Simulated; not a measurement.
Si2W polymorphs, one row open

Computed with an electronic-structure code, DFT PBE, scalar-relativistic, plane waves, PAW. Settings: cutoff 420 eV, Γ-centred meshes spaced at most about 0.3 Å⁻¹, and about 0.25 Å⁻¹ or finer for metals (2π included), Gaussian smearing. No spin polarisation.

Temperature and zero-point effects are left out. Rows are sorted by volume; energies count from the lowest form computed. Coordination counts Si atoms around W (those within 1.25 times the shortest such distance or 1.15 times the sum of covalent radii). The table shows 6 of 9 forms computed.

```csv
row,form,source,atoms,coordination,V (Å³/atom),gap on mesh (eV),ΔE (meV/atom)
1,"cubic Laves (C15) type, Fd-3m",invented,6,W 12,13.3,0,860
2,P6_222,Materials Project,9,W 10,13.6,0.01,68
3,I4/mmm,COD,3,W 10,13.7,0,0
4,"Fe2P type, P-62m",invented,9,W 9,14.9,0,458
5,I4_1md,invented,6,W 6,16.5,0,816
6,"anti-fluorite type, Fm-3m",invented,3,W 8,17.0,0,?
```

The cell of row 6:

```cif
data_structure
_symmetry_space_group_name_H-M 'P 1'
_symmetry_Int_Tables_number 1
_cell_length_a 4.1651
_cell_length_b 4.1651
_cell_length_c 4.1651
_cell_angle_alpha 60.000
_cell_angle_beta 60.000
_cell_angle_gamma 60.000
_cell_volume 51.09
loop_
_atom_site_label
_atom_site_type_symbol
_atom_site_fract_x
_atom_site_fract_y
_atom_site_fract_z
_atom_site_occupancy
Si1 Si 0.25000 0.25000 0.25000 1
Si2 Si 0.75000 0.75000 0.75000 1
W1 W 0.00000 0.00000 0.00000 1
```

Question: Estimate the missing energy, and say where the row ranks.

Answer: 0.86 eV/atom, which puts it above row 5 and level, within the accuracy, with row 1. Counting Si atoms around W, row 6 has W 8 and the lowest form (row 3) has W 10.

The lowest form is a structure that the Crystallography Open Database (COD) lists.

The k mesh leaves some 4 meV/atom of noise in the energy of each metallic cell. These runs have no spin–orbit coupling, which can matter for W. Cells relaxed within their symmetry can be saddle points. Some types were kept out of the candidates beforehand, so the set may lack a known form.
